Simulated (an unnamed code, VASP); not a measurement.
# TaN: VASP and the unnamed code over several settings

```
CELL_PARAMETERS angstrom
0.00000 2.24042 2.24042
2.24042 0.00000 2.24042
2.24042 2.24042 0.00000
ATOMIC_POSITIONS crystal
Ta 0.50000 0.50000 0.50000
N 0.00000 0.00000 0.00000
```

The cell comes from a database or a generator and needn't be the stable form of this composition.

Single points on this cell with VASP 6.6.1 and the unnamed code. Each row is one pair of runs. Alike in all rows: spin: off; k mesh: 10 × 10 × 10; smearing: fermi-dirac, width 0.05 eV.

| level | VASP's potentials, cutoff | unnamed code's potentials, cutoff | gap on the k mesh at the Fermi level (eV), VASP | gap on the k mesh at the Fermi level (eV), the unnamed code | pressure (GPa), VASP | pressure (GPa), the unnamed code |
| --- | --- | --- | --- | --- | --- | --- |
| LDA | VASP PAW LDA potentials, release 64 (Ta_pv, N), 520 eV | unnamed-code PAW, 420 eV | ? | none | ? | -27.8 |
| PBE | VASP PAW PBE potentials, release 64 (Ta_pv, N), 520 eV | unnamed-code PAW, 420 eV | none | none | -12.3 | -13.0 |
| r2SCAN | VASP PAW PBE potentials, release 64 (Ta_pv, N), 520 eV | unnamed-code PAW, 500 eV | none | none | -16.3 | -17.8 |

Task: Fill in what VASP gave in row 1.

Result: gap on the k mesh at the Fermi level (eV): none; pressure (GPa): -26.4.

A gap of «none» marks a metal or a gap that the smearing closes.

Caveats: so large a pressure means that the cell lies far from this level's equilibrium, or that cutoff or potentials fall short (VASP); the potentials were made for another functional, which shifts forces and pressure (VASP); the pressure holds a Pulay correction of +0.6 GPa for the finite cutoff (unnamed code); the PAW data sets come from PBE, with cores solved anew for the run's functional, which leaves a small shift of forces and pressure (unnamed code); the pressure holds a Pulay correction of +0.5 GPa for the finite cutoff (unnamed code).

Wall times: LDA single point in the unnamed code, 0.92 s on 2 threads; PBE single point in the unnamed code, 1.1 s on 2 threads; r2SCAN single point in the unnamed code, 1.8 s on 2 threads. They ran on various AMD EPYC, Arm Neoverse and Intel Xeon processors. The times give a sense of scale, and aren't a controlled comparison. The hosts were shared, so the times are rough. The unnamed code was a development build.
